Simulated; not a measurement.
# NiF2, relaxed, part 2 of 2

Wanted: the geometry at rest of NiF2 (a database structure at a slightly changed volume), relaxing cell and atoms at 5 GPa, and its electronic structure there.

DFT, r2SCAN, with U_eff = 4.47 eV on Ni d, collinear spin, plane waves, PAW. Relaxing cell and atoms at 5 GPa. Earlier steps stand in the parts before.

**6. Real-space fields**

Maps in the plane spanned by a and b at height 0.000 along c (axes of the input's cell), one cell: a runs left to right (14 points from zero), b bottom to top (14 points), 90° apart. Near the nuclei they are pseudo-fields.

Valence density. Values in e/Å³, 14 rows by 14 columns:
```
23.80 10.30  1.59  0.25  0.07  0.03  0.02  0.04  0.08  0.15  0.22  0.31  1.31  8.92
 2.82  1.59  0.41  0.14  0.06  0.03  0.04  0.10  0.31  0.75  0.97  0.67  0.48  1.31
 0.32  0.25  0.14  0.08  0.05  0.04  0.06  0.23  1.09  4.17  5.65  2.45  0.67  0.31
 0.10  0.07  0.06  0.05  0.04  0.04  0.09  0.37  2.23 10.00 13.10  5.65  0.97  0.22
 0.05  0.03  0.03  0.04  0.04  0.05  0.10  0.34  1.70  7.02 10.00  4.17  0.75  0.15
 0.03  0.02  0.04  0.06  0.09  0.10  0.11  0.21  0.64  1.70  2.23  1.09  0.31  0.08
 0.02  0.04  0.10  0.23  0.37  0.34  0.21  0.15  0.21  0.34  0.37  0.23  0.10  0.04
 0.03  0.08  0.31  1.09  2.23  1.70  0.64  0.21  0.11  0.10  0.09  0.06  0.04  0.02
 0.05  0.15  0.75  4.17 10.00  7.02  1.70  0.34  0.10  0.05  0.04  0.04  0.03  0.03
 0.10  0.22  0.97  5.65 13.10 10.00  2.23  0.37  0.09  0.04  0.04  0.05  0.06  0.07
 0.32  0.31  0.67  2.45  5.65  4.17  1.09  0.23  0.06  0.04  0.05  0.08  0.14  0.25
 2.82  1.31  0.48  0.67  0.97  0.75  0.31  0.10  0.04  0.03  0.06  0.14  0.41  1.59
23.80  8.92  1.31  0.31  0.22  0.15  0.08  0.04  0.02  0.03  0.07  0.25  1.59 10.30
61.10 23.80  2.82  0.32  0.10  0.05  0.03  0.02  0.03  0.05  0.10  0.32  2.82 23.80
```

Spin density. Values in e/Å³, 14 rows by 14 columns:
```
 2.12  0.76  0.01  0.00  0.00  0.00  0.00  0.00  0.00  0.00  0.00  0.02  0.34  2.27
-0.01  0.01  0.02  0.00  0.00  0.00  0.00  0.00  0.00  0.00  0.00  0.00  0.10  0.34
 0.00  0.00  0.00  0.00  0.00  0.00  0.00  0.00  0.00  0.01  0.06  0.00  0.00  0.02
 0.00  0.00  0.00  0.00  0.00  0.00  0.00  0.00 -0.01 -0.07  0.06  0.06  0.00  0.00
 0.00  0.00  0.00  0.00  0.00  0.00  0.00  0.00  0.00 -0.06 -0.07  0.01  0.00  0.00
 0.00  0.00  0.00  0.00  0.00  0.00  0.00  0.00  0.01  0.00 -0.01  0.00  0.00  0.00
 0.00  0.00  0.00  0.00  0.00  0.00  0.00  0.00  0.00  0.00  0.00  0.00  0.00  0.00
 0.00  0.00  0.00  0.00 -0.01  0.00  0.01  0.00  0.00  0.00  0.00  0.00  0.00  0.00
 0.00  0.00  0.00  0.01 -0.07 -0.06  0.00  0.00  0.00  0.00  0.00  0.00  0.00  0.00
 0.00  0.00  0.00  0.06  0.06 -0.07 -0.01  0.00  0.00  0.00  0.00  0.00  0.00  0.00
 0.00  0.02  0.00  0.00  0.06  0.01  0.00  0.00  0.00  0.00  0.00  0.00  0.00  0.00
-0.01  0.34  0.10  0.00  0.00  0.00  0.00  0.00  0.00  0.00  0.00  0.00  0.02  0.01
 2.12  2.27  0.34  0.02  0.00  0.00  0.00  0.00  0.00  0.00  0.00  0.00  0.01  0.76
 7.52  2.12 -0.01  0.00  0.00  0.00  0.00  0.00  0.00  0.00  0.00  0.00 -0.01  2.12
```

Atoms within 0.2 Å of the plane, in fractions of a and b: F at (0.30, 0.30), F at (0.70, 0.70), Ni at (1.00, 1.00).

**7. Outcome**

This closing draws on all 2 parts.

| quantity | value |
| --- | --- |
| moves | 3 |
| largest move | 0.01 Å (F) |
| space group (0.01 Å), before / after | P4_2/mnm / P4_2/mnm |
| cell | a = 4.608 Å, b = 4.608 Å, c = 3.055 Å, α = 90.00°, β = 90.00°, γ = 90.00° |
| volume | 10.82 Å³/atom (+0.3 %) |
| pressure at the end | 4.98 GPa |
| gap (mesh) | 5.88 eV, direct |
| Bader charges | F -0.76, Ni +1.53 e |
| net moment | 0.00 μB per cell |
| largest moment | 1.82 μB on Ni (Bader basin) |

**Reading.** The volume grew by 0.3 %, and the largest move of an atom is 0.01 Å apart from the change of the cell. The run held to 8 symmetry operations, so a lower structure without them is not ruled out. There is a gap of 5.88 eV, direct at the points sampled; within 0.7 eV of the edges the states project mainly on Ni d (50 %) and F p (49 %) below and Ni d (86 %) above. By Bader's partition Ni gives up most (+1.53 e) and F takes most (-0.76 e). Spin sits mostly on Ni (1.82 μB); the arrangement is compensated, with 0.00 μB net per cell.

Limits of this run: one start, so the state may not be the lowest; gaps of Fe, Co and Ni magnets can come out low on these datasets.

Cost: the run behind this (6 atoms in its input) took 1.9 min of wall time on 2 threads (processor not recorded). Launch command: `dft run input.yaml --threads 2 --pin off --max-ram 4096MiB --backend cpu --events-out ev --progress --plain --runs-dir out`. The program was a development build.
